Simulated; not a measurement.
Ge: the effect of functional

Crystal: Ge.

```xyz
2
Lattice="-2.5287 2.6857 1.4559 2.5287 -2.6857 1.4559 2.5287 2.6857 -1.4559" Properties=species:S:1:pos:R:3 pbc="T T T"
Ge    0.0000    1.3429    0.1865
Ge    2.5287    1.3429    1.2693
```

This isn't the form of Ge at room conditions, which is diamond.

The cell isn't the ideal one: volume scaled by 1.04.

Alike in all runs:

```yaml
Program: an electronic-structure code
Task: single point
Potentials_or_basis: all-electron LAPW, scalar-relativistic
Cutoff: 244 eV (chosen from the basis error)
Basis_error_allowed: 0.001 eV/atom
k_mesh: 11 × 11 × 11
Occupations: fermi-dirac, width 0.05 eV
Spin: no spin polarisation
```

**Question.** One run gave: pressure -6.4 GPa; largest force 0.07 eV/Å. Which functional did it use?
A. LDA
B. r2SCAN
C. PBEsol

**Answer.** A.

```tsv
functional	pressure (GPa)	largest force (eV/Å)
LDA	-6.4	0.07
PBEsol	-4.8	0.06
r2SCAN	-3.9	0.10
```

Wall-clock times with 2 atoms in the input: LDA single point, 20 s; PBEsol single point, 22 s; r2SCAN single point, 23 s. They ran on one thread of Intel Xeon 6975P-C (Granite Rapids). This isn't a like-for-like benchmark. The hosts were shared, and the program was a development build.
